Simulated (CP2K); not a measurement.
**InP: single point with PBE**

The system is InP.

```xyz
4
Lattice="4.1681 0.0000 0.0000 -2.0841 3.6097 0.0000 0.0000 0.0000 6.8400" Properties=species:S:1:pos:R:3 pbc="T T T"
In    0.0000    2.4065    0.0013
In    2.0841    1.2032    3.4213
P     0.0000    2.4065    2.5637
P     2.0841    1.2032    5.9837
```

Measurements of this composition are mostly on another form, of space group No. 216.

```yaml
Program: CP2K 2026.2
Task: single point
Functional: PBE
Potentials_or_basis: POTENTIAL_UZH In GTH-PBE-q13, P GTH-PBE-q5; TZVP-MOLOPT-PBE-GTH basis
Density_cutoff: 6123 eV
k_mesh: 7 × 7 × 4
Occupations: fermi-dirac, width 0.05 eV
Spin: no spin polarisation
```

| Property | Result |
| --- | --- |
| Pressure | 2.3 GPa |
| Largest force | 0.004 eV/Å |
| Band gap on the k mesh | 0.62 eV, direct |
| Mulliken charges | In +0.57; P -0.57 e |
| Hirshfeld charges | In +0.23; P -0.23 e |

Forces in eV/Å, atoms in the order of the input:
```
In   0.000  0.000  0.003
In   0.000  0.000  0.003
P    0.000  0.000 -0.004
P    0.000  0.000 -0.004
```

Levels at points of the mesh, in eV from the valence-band top:
| k point | band 15 | band 16 | band 17 | band 18 | band 19 | band 20 | band 21 | band 22 |
| --- | --- | --- | --- | --- | --- | --- | --- | --- |
| (0.00, 0.00, 0.00) | -1.01 | -0.11 | 0.00 | 0.00 | 0.62 | 1.21 | 3.99 | 3.99 |
| (0.00, 0.00, 0.50) | -0.56 | -0.56 | -0.56 | -0.56 | 1.77 | 1.77 | 4.60 | 4.60 |

It took 85 s on 1 thread of Arm Neoverse V1 (shared host), peak memory 0.49 GiB.

Caveat: Mulliken charges move with the basis; spin-orbit coupling is left out, which moves the levels of the heavy elements; the basis of atomic orbitals isn't converged, which shifts pressures, moduli and gaps. A hybrid or GW would open this gap; PBE tends to underestimate it.
